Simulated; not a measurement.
# SrTl: frozen-core PAW against all-electron methods

```
CELL_PARAMETERS angstrom
4.06285 0.00000 0.00000
0.00000 4.06285 0.00000
0.00000 0.00000 4.06285
ATOMIC_POSITIONS crystal
Sr 0.00000 0.00000 0.00000
Tl 0.50000 0.50000 0.50000
```

Atom numbers follow the list: Sr1, Tl2.

The cell is the one relaxed in the Materials Project (mp-2434), not relaxed further here; entries there can be hypothetical.

Spin–orbit coupling is left out, though it moves levels of the heavy atoms by tenths of an eV or more.

All numbers are computed: DFT, PBEsol, PAW with the program's default frozen-core files, scalar-relativistic; DFT, PBEsol, all-electron LAPW, scalar-relativistic.

For PAW: a Γ-centred 10×10×10 k mesh, Fermi–Dirac smearing of 0.05 eV, cutoff 420 eV, no spin polarisation; the PAW files were made with PBE, and the program remakes their frozen cores for this functional. LAPW targets a basis error of 0.25 meV/atom. The runs share mesh, smearing and spin set-up. Plane-wave (PAW) pressures include the program's estimate of the Pulay term.

Stress and pressure are positive in compression.

Levels count from the Fermi level.

PAW results:

| quantity | PAW |
| --- | --- |
| pressure (GPa) | -0.86 |
| highest filled level at Γ (eV) | -7.813 |
| lowest empty level at Γ (eV) | 1.245 |
| highest filled level at R (eV) | -1.390 |
| lowest empty level at R (eV) | 4.222 |
| highest filled level at X (eV) | -2.944 |
| lowest empty level at X (eV) | 1.619 |

**Question.** What does LAPW (all electrons) give for the same quantities?

**Answer.** 
| quantity | LAPW |
| --- | --- |
| pressure (GPa) | -0.86 |
| highest filled level at Γ (eV) | -7.812 |
| lowest empty level at Γ (eV) | 1.246 |
| highest filled level at R (eV) | -1.390 |
| lowest empty level at R (eV) | 4.222 |
| highest filled level at X (eV) | -2.944 |
| lowest empty level at X (eV) | 1.619 |

Run times: of two timed runs behind this (inputs of 2 atoms), the shorter took 14 s of wall time and the longer 24 s, on one thread (processor not recorded). The program was a development build.
